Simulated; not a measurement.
Trends among crystals of one structure type (Fm-3m)

All 4 crystals share space group Fm-3m (No. 225) and the same kinds of sites, 2 atoms in the primitive cell. They are database entries and needn't be the stable phases. The set is a selection: crystals with an unstable lattice, a very soft shear in a metal or doubtful stress slopes were left out. Cells are relaxed by PAW under the functional.

Quantity: elastic moduli (Hill averages, relaxed ions; θ_D from sound speeds over directions). Level: r²SCAN, all-electron LAPW, scalar-relativistic.

```json
{"crystal": "BaS", "cell (conventional)": "a = 6.425 Å", "k mesh": "6×6×6", "smearing (eV)": "none"}
{"crystal": "LaS", "cell (conventional)": "a = 5.891 Å", "k mesh": "14×14×14", "smearing (eV)": "0.10"}
{"crystal": "MgSe", "cell (conventional)": "a = 5.472 Å", "k mesh": "8×8×8", "smearing (eV)": "none"}
{"crystal": "CaSe", "cell (conventional)": "a = 5.935 Å", "k mesh": "6×6×6", "smearing (eV)": "none"}
```

**Question.** Rank them by B, lowest first.
A. MgSe
B. BaS
C. CaSe
D. LaS

**Answer.** B (44.5 GPa), C (52.0 GPa), A (66.2 GPa), D (83.8 GPa).

All values:

| crystal | B (GPa) | G (GPa) | C11 (GPa) | C44 (GPa) | ν | θ_D (K) |
| --- | --- | --- | --- | --- | --- | --- |
| BaS | 44.5 | 26.0 | 98.4 | 19.2 | 0.256 | 251 |
| LaS | 83.8 | 41.1 | 200 | 23.6 | 0.289 | 293 |
| MgSe | 66.2 | 46.6 | 125 | 48.5 | 0.215 | 401 |
| CaSe | 52.0 | 36.2 | 116 | 29.9 | 0.217 | 341 |

Keep in mind: responses of metals move with mesh and smearing (LaS); the softest shear constant rests on one k mesh, and a soft shear can herald a distortion on cooling (LaS); basis error target not met (LaS).

Cost: 4 timed runs behind this (r2SCAN elastic-constant; inputs of 2 atoms) took 42 s to 5.5 min of wall time each, on one thread of various Arm Neoverse and Intel Xeon processors. Launch command: `dft run input.yaml --threads 1 --pin off --max-ram 2560MiB --backend cpu --events-out ev --progress --plain --runs-dir out`. The hosts were shared, so the times are rough. The program was a development build.
